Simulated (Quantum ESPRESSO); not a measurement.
The system is TiAu.

```
Au Ti
1.0
     3.25400    0.00000    0.00000
     0.00000    3.25400    0.00000
     0.00000    0.00000    3.25400
Au Ti
1 1
Direct
  0.00000 0.00000 0.00000
  0.50000 0.50000 0.50000
```

Measurements of this composition are mostly on another form, of space group No. 51.

```yaml
Program: Quantum ESPRESSO 7.5
Task: relaxation of cell and atoms
Functional: PBEsol
Potentials_or_basis: GBRV 1.5 PBEsol
Cutoff: 612 eV
Density_cutoff: 4898 eV
k_mesh: 8 × 8 × 8
Occupations: fermi-dirac, width 0.05 eV
Spin: no spin polarisation
```

At the start: pressure -5.3 GPa; volume 17.23 Å³/atom.

Question: How do energy, volume and symmetry change on relaxing?

Answer: Over 4 steps the energy falls by 10.2 meV/atom and the volume is 16.62 Å³/atom (-3.5 %); space group Pm-3m (No. 221, to 0.05 Å).

Step by step:
| step | energy change (eV) | largest force (eV/Å) | pressure (GPa) | volume (Å³) |
| --- | --- | --- | --- | --- |
| 1 | 0.0000 | 0.0000 | -5.27 | 34.46 |
| 2 | -0.0114 | 0.0000 | -3.59 | 34.04 |
| 3 | -0.0203 | 0.0000 | 0.20 | 33.20 |
| 4 | -0.0203 | 0.0000 | -0.01 | 33.24 |

Final structure:
```cif
data_structure
_symmetry_space_group_name_H-M 'P 1'
_symmetry_Int_Tables_number 1
_cell_length_a 3.2153
_cell_length_b 3.2153
_cell_length_c 3.2153
_cell_angle_alpha 90.000
_cell_angle_beta 90.000
_cell_angle_gamma 90.000
_cell_volume 33.24
loop_
_atom_site_label
_atom_site_type_symbol
_atom_site_fract_x
_atom_site_fract_y
_atom_site_fract_z
_atom_site_occupancy
Au1 Au 0.00000 0.00000 0.00000 1
Ti1 Ti 0.50000 0.50000 0.50000 1
```

Run time: the PBEsol cell relaxation behind this (2 atoms in its input) needed 2 min on 2 MPI ranks of Intel Xeon at 2.5 GHz (Skylake/Cascade Lake). The host was shared, so the time is rough.
